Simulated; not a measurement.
## ZnSnP2 (P-4m2): gap against strain (isotropic on every length)

ZnSnP2 (P-4m2) from a database of computed structures, relaxed with r2SCAN in a plane-wave code, then strained (isotropic on every length; changes of length per length, axes as in the cell below) with the atoms relaxed again within the symmetry that is left. It is tetragonal, P-4m2 (No. 115); a = 4.005 Å, c = 5.630 Å in the conventional setting, 22.58 Å³ an atom. Around Zn lie 4 P at 2.38 Å; around Sn lie 4 P at 2.52 Å; around P lie 2 Zn at 2.38 Å and 2 Sn at 2.52 Å. Calculated for a static, non-magnetic cell.

```yaml
crystal:
  lattice:
    - [4.00522, 0.00000, 0.00000]
    - [0.00000, 4.00522, 0.00000]
    - [0.00000, 0.00000, 5.62996]
  atoms:
    - { symbol: Zn, position: [0.00000, 0.00000, 0.00000] }
    - { symbol: Sn, position: [0.50000, 0.50000, 0.50000] }
    - { symbol: P, position: [0.00000, 0.50000, 0.22692] }
    - { symbol: P, position: [0.50000, 0.00000, 0.77308] }
```

Gaps are the least over each mesh (PBE 6×6×4, r2SCAN 6×6×4, HSE06 4×4×4 when unstrained) and the special points, which keep their unstrained names; stress is the change from the unstrained cell, compression positive.

```
strain (%)  gap, PBE (eV)  gap, r2SCAN (eV)  gap, HSE06 (eV)  edges, HSE06  mean stress, r2SCAN (GPa)  energy rise, r2SCAN (meV/atom)
     -5.29          0.794             1.029            1.482         Γ → M                     +17.50                           159.8
     -5.13          0.803             1.038            1.491         Γ → M                     +16.77                           149.4
     -0.41          0.590             0.891            1.346         Γ → R                      +0.94                             0.8
       0.0          0.562             0.859            1.313         Γ → R                       0.00                             0.0
     +5.19              0             0.231            0.633             Γ                      -8.01                           106.8
```

With HSE06 the edges change from Γ → M (indirect) to Γ → R (indirect) between -5.13 and -0.41 %. With HSE06 the edges change from Γ → R (indirect) to Γ (direct) between 0.0 and +5.19 %. With r2SCAN the edges change from Γ → M (indirect) to Γ → R (indirect) between -5.13 and -0.41 %. With r2SCAN the edges change from Γ → R (indirect) to Γ (direct) between 0.0 and +5.19 %. With PBE the edges change from Γ → M (indirect) to Γ → R (indirect) between -5.13 and -0.41 %. The PBE gap closes between 0.0 and +5.19 %.

Spin-orbit coupling is left out, which matters wherever the heavy atoms make up the band edges.

The meshes of the hybrids are coarse, so their gaps aren't converged to the digits shown.

Wall times with 4 atoms in the input: PBE single point (5 runs), 1.4 to 2.4 s each; r2SCAN single point (5 runs), 3.4 to 5.4 s each; HSE06 single point (5 runs), 35 to 46 s each. They ran on 4 threads of various AMD EPYC, Arm Neoverse and Intel Xeon processors. Launch command: `dft run input.yaml --threads 4 --pin off --max-ram 5529MiB --backend cpu --events-out ev --progress --plain --runs-dir out`. Each time covers all that its run computed. The hosts were shared, and the program was a development build.
